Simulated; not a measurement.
A calculation with the program of V (native input, structure typed inline):

input.yaml

```yaml
crystal:
  lattice:
    - [-1.51435, 1.51435, 1.51435]
    - [1.51435, -1.51435, 1.51435]
    - [1.51435, 1.51435, -1.51435]
  atoms:
    - { symbol: V, position: [0.0, 0.0, 0.0], spin: 2.0 }
hamiltonian:
  xc: rpbe
  pseudopotentials: { kind: paw }
  dispersion: d4
  hubbard:
    sites: [{ species: V, l: d, u_eff: 6.2 }]
    projectors: all-electron-ortho-atomic
    double_counting: fll
magnetization:
  spin_polarized: true
kpoints:
  mp_grid: { grid: [12, 12, 12] }
scf:
  occupations: { method: gaussian, width: 0.05 }
output:
  forces: true
  stress: true
  eigenvalues: true
  xc_energy_on_converged_density: [lda, pbe, pbesol, revpbe, blyp, r2scan]
  write_density: true
  write_potential: true
  elf: true
  volumetric_format: npy
```

Potentials or basis: built-in PAW.

Run with:

```bash
$ dft run input.yaml --threads 2 --pin off --max-ram 5120MiB --backend cpu --events-out ev --progress --plain --runs-dir out
```

Question: Write the same calculation in another form: ASE script, Cartesian positions.

Answer: As run:

Contents of run.py:

```python
import json

import ase.io
import numpy as np

import dft as az

atoms = ase.io.read("V.xyz")
atoms.set_initial_magnetic_moments([2.0])

calculation = (
    az.Crystal.from_ase(atoms)
    .calculation()
    .kpoints(12, 12, 12)
    .functional("rpbe", dispersion="d4")
    .pseudopotentials(kind="paw")
    .hubbard(projectors="all-electron-ortho-atomic", double_counting="fll")
    .hubbard("V", "d", u_eff=6.2)
    .spin("collinear")
    .occupations(method="gaussian", width=0.05)
    .xc_energy_on_converged_density(("lda", "pbe", "pbesol", "revpbe", "blyp", "r2scan"))
    .forces()
    .stress()
    .band_table(publish=True)
)
outcome = calculation.run(threads=2, events_out="events.jsonl")

report = outcome.report
for line in open("events.jsonl"):
    event = json.loads(line)
    if event["event"] == "scf_iter":
        d = event["data"]
        print(f"SCF {d['iter']:3d}  HF = {d['harris_foulkes_ev']:.6f} eV  dr2 = {d['dr2_ev']:.2e} eV")
    elif event["event"] in ("relax_step", "md_step"):
        d = event["data"]
        print(f"{event['event']} {d['step']:3d}  E = {d['lagrangian_ev']:.6f} eV")
np.set_printoptions(precision=5, suppress=True, linewidth=110)
print("converged:", report["converged"], "after", report["n_iterations"], "iterations")
print(f"free energy {report['free_energy_ev']:.6f} eV, Fermi level {report['fermi_energy_ev']:.4f} eV")
for key in ("band_edges_ev", "magnetization_mub", "site_moments_mub", "site_moments_nc_mub", "forces_ev_ang",
                "stress_gpa"):
    if report.get(key) is not None:
        print(key, np.array(report[key]), sep="\n")
```

Contents of V.xyz:

```xyz
1
Lattice="-1.5143500000 1.5143500000 1.5143500000 1.5143500000 -1.5143500000 1.5143500000 1.5143500000 1.5143500000 -1.5143500000" Properties=species:S:1:pos:R:3 pbc="T T T"
V      0.0000000000      0.0000000000      0.0000000000
```

Potentials or basis: built-in PAW.

The run is started by

```sh
$ python run.py
```

Both were run:

|  | native input, structure typed inline | ASE script, Cartesian positions |
| --- | --- | --- |
| Pressure | 62.2 GPa | 62.2 GPa |
| Band gap on the k mesh | none (metal or under the smearing width) | none (metal or under the smearing width) |
| Net moment | 2.50 μB per cell | 2.50 μB per cell |
| Absolute moment | 2.53 μB per cell | 2.53 μB per cell |
| Site moments | V +2.19 μB | V +2.19 μB |

Keys that steer only the numerical path or the files written may differ.

Caveat: the potentials were made for another functional, which shifts forces and pressure; the magnetic or orbital state may not be the lowest; the pressure on the cell as given is tens of GPa; pairwise dispersion overbinds metals, which lowers pressure and volume; the U is typed as a test and isn't derived for this compound.

Time and hardware: of two timed runs behind this, the shorter needed 9.5 s of wall time and the longer 10 s, on 2 threads of Arm Neoverse V1. The hosts were shared, so the times are rough. The program was a development build.
